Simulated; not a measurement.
# Si₂Os: relax at fixed volume, r2SCAN + D3(BJ)-ATM (computed with an electronic-structure code, plane waves, PAW)

```yaml
crystal:
  lattice:
    - [4.33831, -1.49580, 0.00754]
    - [4.33831, 1.49580, 0.00754]
    - [-3.62466, 0.00000, 6.53822]
  atoms:
    - { symbol: Os, position: [0.84509, 0.84509, 0.79818] }
    - { symbol: Os, position: [0.15491, 0.15491, 0.20182] }
    - { symbol: Si, position: [0.60537, 0.60537, 0.89461] }
    - { symbol: Si, position: [0.39463, 0.39463, 0.10539] }
    - { symbol: Si, position: [0.14131, 0.14131, 0.52777] }
    - { symbol: Si, position: [0.85869, 0.85869, 0.47223] }
```

Launched as:

```bash
dft run input.yaml --threads 4 --pin off --max-ram 8192MiB --backend cpu --events-out ev --progress --plain --runs-dir out
```

Input file:

```yaml
crystal:
  lattice:
    - [4.3383084141, -1.4958023204, 0.0075391538]
    - [4.3383084141, 1.4958023204, 0.0075391538]
    - [-3.6246631301, 0.0, 6.5382151481]
  atoms:
    - { symbol: Os, position: [0.8450918486, 0.8450918486, 0.798181168] }
    - { symbol: Os, position: [0.1549081514, 0.1549081514, 0.201818832] }
    - { symbol: Si, position: [0.6053713076, 0.6053713076, 0.8946077137] }
    - { symbol: Si, position: [0.3946286924, 0.3946286924, 0.1053922863] }
    - { symbol: Si, position: [0.1413146159, 0.1413146159, 0.5277724475] }
    - { symbol: Si, position: [0.8586853841, 0.8586853841, 0.4722275525] }
basis:
  ecutwfc: 500
  ecutrho_ratio: 4
kpoints:
  mp_grid: { grid: [8, 8, 4] }
hamiltonian:
  xc: r2scan
  dispersion: d3bjatm
scf:
  occupations: { method: gaussian, width: 0.05 }
output:
  forces: true
  stress: true
  eigenvalues: true
relax:
  f_tol: 0.02
  max_steps: 40
  cell: { stress_tol: 0.2, fix: [volume] }
```

Output (shortened):

```
Engine: dft, aarch64-unknown-linux-gnu
Crystal: 6 atoms, lattice volume = 84.938 Å³
Basis set: ecut = 500 eV, 2183 PW (Γ), exchange–correlation on 144×144×240 points (64 copies of the dense FFT grid, shifted against one another)
Bands: 30, of which v1, the nominal top of the filled ones, is band 24 counted from 1 (23 counted from 0)
Symmetry: 4 space group operations
Space group: C2/m (ITA 12), of the structure as read, at distance tolerance 4.4e-5 Å
k-points: 78 of 256
Initial wavefunctions: pseudopotential atomic-orbital guess
Functional: x = r2scan, c = r2scan; τ floored in thin density (d = 2e-4 eV/Å³)
SCF iter   1: F=—  HF=-25355.046378 eV  |F-HF|=—  |Δ(HF+E_count)|=         —  Δρ=1.18e-2  dr2=1.95e-1  dr2_τ=1.16e-1  ethr=1.77e-3  ⟨swp⟩=6.9  Hψ=11092  notcnv=0  defer=1
[…]
Fermi energy:    15.912834 eV
--- Forces (eV/Å), atoms counted from 1 ---
  atom   1  Os    -0.01601193     0.00000000     0.01391568
  atom   2  Os     0.01601193    -0.00000000    -0.01391568
  atom   3  Si    -0.00296341     0.00000000    -0.00085999
  atom   4  Si     0.00296341    -0.00000000     0.00085999
  atom   5  Si     0.01658162     0.00000000    -0.00137491
  atom   6  Si    -0.01658162    -0.00000000     0.00137491
--- Stress (GPa, compression-positive) ---
       -2.041480       0.000000       0.043229
        0.000000      -2.134277       0.000000
        0.043230       0.000000      -1.889868
  P = ⅓ Tr σ = -2.0219 GPa (-20.219 kbar)
--- Relaxed structure (4 steps of the walk, 4 accepted, 1 SCFs on fresh bases) ---
  F+E_penalty+E_count = -25355.15182217 eV   max|allowed force component| = 1.658e-2 eV/Å   (the final SCF, on the basis selected at the relaxed cell)
  cell:  # Å, volume = 84.9380 Å³
    - [4.323893518259607, -1.499589757227829, -0.0002187870192014536]
    - [4.323893518259607, 1.499589757227829, -0.0002187870192014536]
    - [-3.624331727641018, 3.5826915807202575e-20, 6.549931213433876]
  atoms:
    - { symbol: Os, position: [0.8448798321736466, 0.8448798321736466, 0.7976790528426778] }
    - { symbol: Os, position: [0.15512016782635313, 0.15512016782635313, 0.20232094715732218] }
    - { symbol: Si, position: [0.6060671779861969, 0.6060671779861969, 0.8991964541954331] }
    - { symbol: Si, position: [0.3939328220138031, 0.3939328220138031, 0.10080354580456687] }
    - { symbol: Si, position: [0.14200816110819453, 0.14200816110819453, 0.5282222945781553] }
    - { symbol: Si, position: [0.8579918388918052, 0.8579918388918052, 0.4717777054218448] }
```

In short: gap on the mesh zero (metallic on this mesh); pressure -2.0 GPa; dispersion energy -1.174 eV a cell; final cell a = 4.577 Å, b = 4.577 Å, c = 7.486 Å, α = 117.22°, β = 117.22°, γ = 38.25°; this cell is the start of a search for zero pressure at this level, not its equilibrium.

Time: 36 s on 4 threads of Arm Neoverse V1, with other jobs on the host, peak memory 0.87 GiB.

Caveats: spin–orbit coupling is left out; the structure was taken from the Materials Project database, whose cells are computed, and wasn't matched to a measured crystal.
